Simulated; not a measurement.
What does this script print? It uses the program's Python interface.

The script reads `input.yaml`:
```yaml
crystal:
  lattice:
    - [3.16047, -2.140532, 0.0]
    - [3.16047, 2.140532, 0.0]
    - [-1.24067, 0.0, 6.955843]
  atoms:
    - { symbol: Zn, position: [0.0, 0.0, 0.0] }
    - { symbol: Br, position: [0.266613, 0.266613, 0.791603] }
    - { symbol: Br, position: [0.733387, 0.733387, 0.208397] }
kpoints:
  mp_grid: { grid: [2, 2, 2] }
hamiltonian:
  xc: r2scan
scf:
  occupations: { method: fixed }
  convergence: { dr2_threshold: 1.0e-09 }
basis:
  ecutwfc: "23 Ha"
output:
  forces: true
  stress: true
  eigenvalues: true
```

`znbr2.py`:
```python
'''ZnBr2 from YAML text.'''

import warnings

import dft as az
import numpy as np
import pandas as pd
import yaml

warnings.simplefilter('ignore', az.DeckWarning)

with open('input.yaml') as handle:
    tree = yaml.safe_load(handle)
print('sections:', list(tree))
outcome = az.Session.from_dict(tree).plan(threads=1).execute()
report = outcome.report

print(f'free energy      {report["free_energy_ev"]:.5f} eV')
print(f'per atom         {report["free_energy_ev"] / len(outcome.lattice.sites):.5f} eV')
print(f'SCF iterations   {report["n_iterations"]}  (converged: {report["converged"]})')

# pressure is a third of the trace
print('pressure by term (GPa)')
for term, tensor in report['stress_terms_gpa'].items():
    if np.any(tensor):
        print(f'  {term:28s} {np.trace(np.array(tensor)) / 3:12.3f}')
print(f'  {"total":28s} {np.trace(np.array(report["stress_gpa"])) / 3:12.3f}')

# forces, one row an atom
table = pd.DataFrame(report['forces_ev_ang'], columns=['fx', 'fy', 'fz'])
table.insert(0, 'atom', [site['symbol'] for site in report['lattice']['sites']])
print(table.round(4).to_string())

print('energy terms (eV)')
for term, value in report['components'].items():
    if abs(value) > 1e-9:
        print(f'  {term:26s} {value:16.5f}')
```

Running `python znbr2.py` prints:
```text
sections: ['crystal', 'kpoints', 'hamiltonian', 'scf', 'basis', 'output']
free energy      -8913.49773 eV
per atom         -2971.16591 eV
SCF iterations   9  (converged: True)
pressure by term (GPa)
  kinetic                           452.806
  hartree                           747.630
  ewald                            -671.145
  local_pseudopotential            -657.420
  nonlocal_pseudopotential          228.461
  augmentation                       62.254
  nlcc                             -768.749
  xc                                607.062
  augmentation_tail                   0.000
  scf_correction                      0.000
  pulay_correction                    0.012
  total                               0.910
  atom      fx   fy      fz
0   Zn  0.0000  0.0  0.0000
1   Br -0.1124  0.0  0.1894
2   Br  0.1124  0.0 -0.1894
energy terms (eV)
  e_band                            -99.50088
  e_kinetic                         398.97527
  e_local                         -3190.38025
  e_nonlocal                        762.66843
  e_hartree                        1317.50043
  e_xc                             -623.90103
  e_vxc                            -280.24640
  e_paw                           -6395.14526
  e_vpaw                           -439.78585
  e_augmentation_tail                 0.00002
  e_vtau                             14.26622
  e_ewald                         -1182.71633
  e_core_change                      -0.49901
```

The settings weren't tested for convergence. The energy terms are those on the plane-wave grid, with the one-centre PAW part apart; e_band, e_vxc and e_vpaw aren't summands of the total. The k-point mesh is coarse, and energy and stress weren't tested for convergence. The program warned that this SCF threshold is loose for forces or stresses. Pressure is positive in compression. The structure comes from a database of computed cells and needn't be a stable or known phase. Gaps and levels are Kohn-Sham values on a finite set of k-points, without spin-orbit coupling. The script silences the warnings on its input, which a real study should read. The whole script took 6.1 s on 1 thread of Intel(R) Xeon(R) Platinum 8488C (Sapphire Rapids) (shared host), peak memory 0.72 GiB.

(Lines on the test bed's own set-up are left out of the output.)
